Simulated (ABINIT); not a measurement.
AlAs:

```
As Al
1.0
     0.00000    2.83040    2.83040
     2.83040    0.00000    2.83040
     2.83040    2.83040    0.00000
As Al
1 1
Direct
  0.75000 0.75000 0.75000
  0.00000 0.00000 0.00000
```

```yaml
Program: ABINIT 10.8.3 (patched build)
Task: relaxation of cell and atoms
Functional: PBE
Potentials_or_basis: PseudoDojo NC SR PBE v0.4.1 standard
Cutoff: 1143 eV
k_mesh: 6 × 6 × 6
Occupations: fermi-dirac, width 0.05 eV
Spin: no spin polarisation
```

At the start: pressure 2.6 GPa; volume 22.67 Å³/atom.

Q: How do energy, volume and symmetry change on relaxing?

A: Over 4 steps the energy falls by 6.4 meV/atom and the volume is 23.50 Å³/atom (+3.6 %); space group F-43m (No. 216, to 0.05 Å).

Step by step:
```
step  energy change (eV)  largest force (eV/Å)  pressure (GPa)  volume (Å³)
   1              0.0000                0.0000            2.59        45.35
   2             -0.0051                0.0000            1.98        45.71
   3             -0.0129                0.0000            0.08        46.94
   4             -0.0129                0.0000            0.00        46.99
```

Final structure:
```
As Al
1.0
     0.00000    2.86416    2.86416
     2.86416    0.00000    2.86416
     2.86416    2.86416    0.00000
As Al
1 1
Direct
  0.75000 0.75000 0.75000
  0.00000 0.00000 0.00000
```

The PBE cell relaxation behind this (2 atoms in its input) took 2.4 min on one thread of Intel Xeon at 2.7 GHz. Command: `abinit run.abi > log 2>&1`. The host was shared with other jobs.
